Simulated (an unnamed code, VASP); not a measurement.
## Cross-check of PbO between VASP and the unnamed code

Aim: how closely do two programs agree when they are given the same cell, functional and k mesh? The cell is taken from a series of runs on this material, whose earlier steps may have relaxed, scaled, displaced or heated it; both programs get it as it stands.

Program: the unnamed code. Level of theory: plane waves, with VASP 6.6.1 beside it; HSE06 with D3(BJ). Results are calculated unless marked as measured.

**1. The structure**

It takes space group Pca2_1 (No. 29, orthorhombic). The conventional cell has a = 5.791 Å, b = 7.555 Å, c = 5.452 Å, α = 90.00°, β = 90.00°, γ = 90.00°. Pb has 3 O at 2.25 to 2.26 Å nearest. Nearest to O lie 3 Pb at 2.25 to 2.26 Å. Farther neighbours and most contacts between anions are not listed.

As a file:

```cif
data_structure
_symmetry_space_group_name_H-M 'Pca2_1'
_symmetry_Int_Tables_number 29
_cell_length_a 5.7908
_cell_length_b 7.5551
_cell_length_c 5.4517
_cell_angle_alpha 90.000
_cell_angle_beta 90.000
_cell_angle_gamma 90.000
_cell_volume 238.51
loop_
_atom_site_label
_atom_site_type_symbol
_atom_site_symmetry_multiplicity
_atom_site_Wyckoff_symbol
_atom_site_fract_x
_atom_site_fract_y
_atom_site_fract_z
_atom_site_occupancy
Pb1 Pb 4 a 0.47408 0.32551 0.75248 1
O1 O 4 a 0.11567 0.40894 0.86705 1
```

**2. VASP: single point, HSE06 with D3(BJ)**

With cell and atoms fixed, the geometry can't cause a difference; cores, projectors, grids and the points listed under the comparison can.

Lines of VASP's logs that name or quote its potential files are left out.

The run reads the wave functions of an earlier VASP run, which isn't shown here.

INCAR reads:

```
SYSTEM = PbO
PREC = Accurate
ENCUT = 520
EDIFF = 1E-06
NELM = 100
ISMEAR = 0
SIGMA = 0.01
LREAL = .FALSE.
ALGO = Normal
LHFCALC = .TRUE.
AEXX = 0.25
GGA = PE
HFSCREEN = 0.208
IVDW = 12
VDW_S6 = 1
VDW_S8 = 2.31
VDW_A1 = 0.383
VDW_A2 = 5.685
LASPH = .TRUE.
NBANDS = 49
PRECFOCK = Fast
LORBIT = 11
LWAVE = .FALSE.
LCHARG = .FALSE.
NCORE = 8
ISIF = 2
```

POSCAR reads:

```
PbO
1.0
    0.0000000000      0.0000000000      5.4517000000
    5.7907900000      0.0000000000      0.0000000000
    0.0000000000      7.5551200000      0.0000000000
Pb O
4 4
Direct
    0.7524840000      0.4740810000      0.3255086908
    0.7524840000      0.9740810000      0.6744913092
    0.2524840000      0.5259190000      0.6744913092
    0.2524840000      0.0259190000      0.3255086908
    0.8670500000      0.1156670000      0.4089421045
    0.8670500000      0.6156670000      0.5910578955
    0.3670500000      0.3843330000      0.4089421045
    0.3670500000      0.8843330000      0.5910578955
```

KPOINTS reads:

```
Automatic mesh
0
Gamma
2 2 2
0 0 0
```

PAW data sets: Pb_d and O (PBE family, release 64).

Started as:

```
$ mpirun -np 8 vasp_std
```

Numbers of over 12 decimals in the logs are rounded to 6 here.

The program printed:

```text
[banner, memory and clock lines left out]
running    8 mpi-ranks, on    1 nodes
 distrk:  each k-point on    8 cores,    1 groups
 distr:  one band on    8 cores,    1 groups

 POSCAR found type information on POSCAR PbO
 POSCAR found :  2 types and       8 ions
|                                                                             |
|           W    W    AA    RRRRR   N    N  II  N    N   GGGG   !!!           |
|           W    W   A  A   R    R  NN   N  II  NN   N  G    G  !!!           |
|           W    W  A    A  R    R  N N  N  II  N N  N  G       !!!           |
|           W WW W  AAAAAA  RRRRR   N  N N  II  N  N N  G  GGG   !            |
|           WW  WW  A    A  R   R   N   NN  II  N   NN  G    G                |
|           W    W  A    A  R    R  N    N  II  N    N   GGGG   !!!           |
|                                                                             |
|     For optimal performance we recommend to set                             |
|       NCORE = 2 up to number-of-cores-per-socket                            |
|     NCORE specifies how many cores store one orbital (NPAR=cpu/NCORE).      |
|     This setting can greatly improve the performance of VASP for DFT.       |
|     The default, NCORE=1 might be grossly inefficient on modern             |
|     multi-core architectures or massively parallel machines. Do your        |
|     Unfortunately you need to use the default for GW and RPA                |
|     calculations (for HF NCORE is supported but not extensively tested      |
|     yet).                                                                   |
|                                                                             |

 LDA part: xc-table for (Slater+PW92), standard interpolation
 found WAVECAR, reading the header
 POSCAR, INCAR and KPOINTS ok, starting setup
 FFT: planning ... GRIDC
 FFT: planning ... GRID_SOFT
 FFT: planning ... GRID
 reading WAVECAR
 the WAVECAR file was read successfully
 initial charge from wavefunction
 entering main loop
       N       E                     dE             d eps       ncg     rms          rms(c)
DAV:   1    -0.528159279797E+02   -0.52816E+02   -0.17404E+00   867   0.116E+01    0.117E+00
DAV:   2    -0.528372190792E+02   -0.21291E-01   -0.30653E-01  1023   0.247E+00    0.728E-01
DAV:   3    -0.528326701604E+02    0.45489E-02   -0.52329E-02  1200   0.124E+00    0.486E-01
DAV:   4    -0.528320494305E+02    0.62073E-03   -0.49118E-03  1050   0.519E-01    0.312E-01
DAV:   5    -0.528311946288E+02    0.85480E-03   -0.17900E-03  1157   0.307E-01    0.144E-01
DAV:   6    -0.528311025358E+02    0.92093E-04   -0.39787E-04   932   0.113E-01    0.781E-02
DAV:   7    -0.528310505982E+02    0.51938E-04   -0.62493E-05  1173   0.696E-02    0.483E-02
DAV:   8    -0.528310526029E+02   -0.20047E-05   -0.39738E-05  1032   0.346E-02    0.313E-02
DAV:   9    -0.528310566306E+02   -0.40277E-05   -0.68674E-06   918   0.195E-02    0.183E-02
DAV:  10    -0.528310598985E+02   -0.32679E-05   -0.33181E-06   696   0.104E-02    0.102E-02
DAV:  11    -0.528310621943E+02   -0.22958E-05   -0.68695E-07   537   0.740E-03    0.621E-03
DAV:  12    -0.528310636429E+02   -0.14486E-05   -0.60599E-07   527   0.536E-03    0.388E-03
DAV:  13    -0.528310645648E+02   -0.92193E-06   -0.30030E-07   489   0.420E-03
   1 F= -.54545819E+02 E0= -.54545819E+02  d E =-.828855E-75
```

Parts of OUTCAR (step 2):

```text
ion  position               nearest neighbor table
   1  0.752  0.474  0.326-   7 2.25   6 2.26   5 2.26   4 3.76   4 3.76   3 3.80   3 3.80   2 3.92
                             2 3.92
   2  0.752  0.974  0.674-   8 2.25   5 2.26   6 2.26   3 3.76   3 3.76   4 3.80   4 3.80   1 3.92
                             1 3.92
   3  0.252  0.526  0.674-   6 2.25   7 2.26   8 2.26   2 3.76   2 3.76   1 3.80   1 3.80   4 3.92
                             4 3.92
   4  0.252  0.026  0.326-   5 2.25   8 2.26   7 2.26   1 3.76   1 3.76   2 3.80   2 3.80   3 3.92
                             3 3.92
   5  0.867  0.116  0.409-   4 2.25   2 2.26   1 2.26
   6  0.867  0.616  0.591-   3 2.25   1 2.26   2 2.26
   7  0.367  0.384  0.409-   1 2.25   3 2.26   4 2.26
   8  0.367  0.884  0.591-   2 2.25   4 2.26   3 2.26

  LATTYP: Found a simple orthorhombic cell.
 ALAT       =     5.4517000000
 B/A-ratio  =     1.0621989471
 C/A-ratio  =     1.3858282737

 Subroutine GETGRP returns: Found  4 space group operations
 (whereof  1 operations were pure point group operations)

The static configuration has the point symmetry C_1 .
 The point group associated with its full space group is C_2v.

 Found      8 irreducible k-points:

   k-points           NKPTS =      8   k-points in BZ     NKDIM =      8   number of bands    NBANDS=     49

   dimension x,y,z NGX =    42 NGY =   48 NGZ =   56
   dimension x,y,z NGXF=    84 NGYF=   96 NGZF=  112

   ENCUT  =  520.0 eV  38.22 Ry    6.18 a.u.  10.14 10.77 14.05*2*pi/ulx,y,z

   NELECT =      80.0000    total number of electrons

 k-points in reciprocal lattice and weights: Automatic mesh
   0.00000000  0.00000000  0.00000000       0.125
   0.50000000  0.00000000  0.00000000       0.125
   0.00000000  0.50000000  0.00000000       0.125
   0.50000000  0.50000000  0.00000000       0.125
   0.00000000  0.00000000  0.50000000       0.125
   0.50000000  0.00000000  0.50000000       0.125
   0.00000000  0.50000000  0.50000000       0.125
   0.50000000  0.50000000  0.50000000       0.125

  exchange ACFDT corr.  =         0.00000000  see jH, gK, PRB 81, 115126

 average (electrostatic) potential at core
       1 -88.7263       2 -88.7263       3 -88.7263       4 -88.7263       5 -66.1335
       6 -66.1335       7 -66.1335       8 -66.1335

 E-fermi :   0.7988

 k-point     1 :       0.0000    0.0000    0.0000
  band No.  band energies     occupation
    ...
     36      -1.1796      2.00000
     37      -0.4585      2.00000
     38      -0.0616      2.00000
     39       0.3652      2.00000
     40       0.6701      2.00000
     41       4.4669      0.00000
     42       5.0880      0.00000
     43       5.6034      0.00000
     44       6.1038      0.00000
     45       6.4255      0.00000
    ...

 k-point     2 :       0.5000    0.0000    0.0000
  band No.  band energies     occupation
    ...
     36      -1.0497      2.00000
     37      -0.6171      2.00000
     38      -0.6171      2.00000
     39       0.2910      2.00000
     40       0.2910      2.00000
     41       5.4794      0.00000
     42       5.4794      0.00000
     43       5.7365      0.00000
     44       5.7365      0.00000
     45       6.0797      0.00000
    ...

 k-point     3 :       0.0000    0.5000    0.0000
  band No.  band energies     occupation
    ...
     36      -0.7428      2.00000
     37      -0.3977      2.00000
     38      -0.3977      2.00000
     39       0.2214      2.00000
     40       0.2214      2.00000
     41       5.5191      0.00000
     42       5.5191      0.00000
     43       5.8977      0.00000
     44       5.8977      0.00000
     45       6.2626      0.00000
    ...

 Edisp (eV)   -1.71475

  Total      -5.40556    -4.98537    -5.58003     0.00000     0.00000     0.00000
  in kB     -36.31119   -33.48857   -37.48314     0.00000     0.00000     0.00000
  external pressure =      -35.76 kB  Pullay stress =        0.00 kB

  energy-cutoff  :      520.00
  volume of cell :      238.51
      direct lattice vectors                 reciprocal lattice vectors
     0.000000000  0.000000000  5.451700000     0.000000000  0.000000000  0.183429022
     5.790790000  0.000000000  0.000000000     0.172688010  0.000000000  0.000000000
     0.000000000  7.555120000  0.000000000     0.000000000  0.132360571  0.000000000

 POSITION                                       TOTAL-FORCE (eV/Angst)
 -----------------------------------------------------------------------------------
      2.74530      2.45926      4.10232        -0.219818      0.499381     -0.061441
      5.64070      5.09586      4.10232        -0.219818     -0.499381     -0.061441
      3.04549      5.09586      1.37647         0.219818     -0.499381     -0.061441
      0.15009      2.45926      1.37647         0.219818      0.499381     -0.061441
      0.66980      3.08961      4.72690         0.076805      0.188789      0.061441
      3.56520      4.46551      4.72690         0.076805     -0.188789      0.061441
      2.22559      3.08961      2.00105        -0.076805      0.188789      0.061441
      5.12099      4.46551      2.00105        -0.076805     -0.188789      0.061441
 -----------------------------------------------------------------------------------
    total drift:                               -0.000002      0.000008      0.003758

  FREE ENERGIE OF THE ION-ELECTRON SYSTEM (eV)
  ---------------------------------------------------
  free  energy   TOTEN  =       -54.5458194931 eV

  energy  without entropy=      -54.5458194931  energy(sigma->0) =      -54.54581949

 total charge
# of ion       s       p       d       tot
------------------------------------------
    1        1.406   0.599   9.875  11.880
    2        1.406   0.599   9.875  11.880
    3        1.406   0.599   9.875  11.880
    4        1.406   0.599   9.875  11.880
    5        1.575   3.407   0.000   4.982
    6        1.575   3.407   0.000   4.982
    7        1.575   3.407   0.000   4.982
    8        1.575   3.407   0.000   4.982
--------------------------------------------------
tot         11.924  16.025  39.500  67.449

[... 3 further parts left out ...]
```

The k-mesh is coarse for exact exchange; levels may shift by about 0.1 eV on a finer one.

[end of part 1 of 2]

[Lines on the potential files, build, host, timing and source positions are cut from VASP's logs without a mark.]

[Logs are printed without paths, hosts, clocks, repeated set-up lines and the standing remarks that a program may print on its own settings, such as how far it seeks lower states.]

[Hosts, paths, dates, database ids (printed as entryN), source tags and the programs' standing remarks are cut or masked in the printed files.]

[VASP runs that did not converge can be left out without a line of their own.]
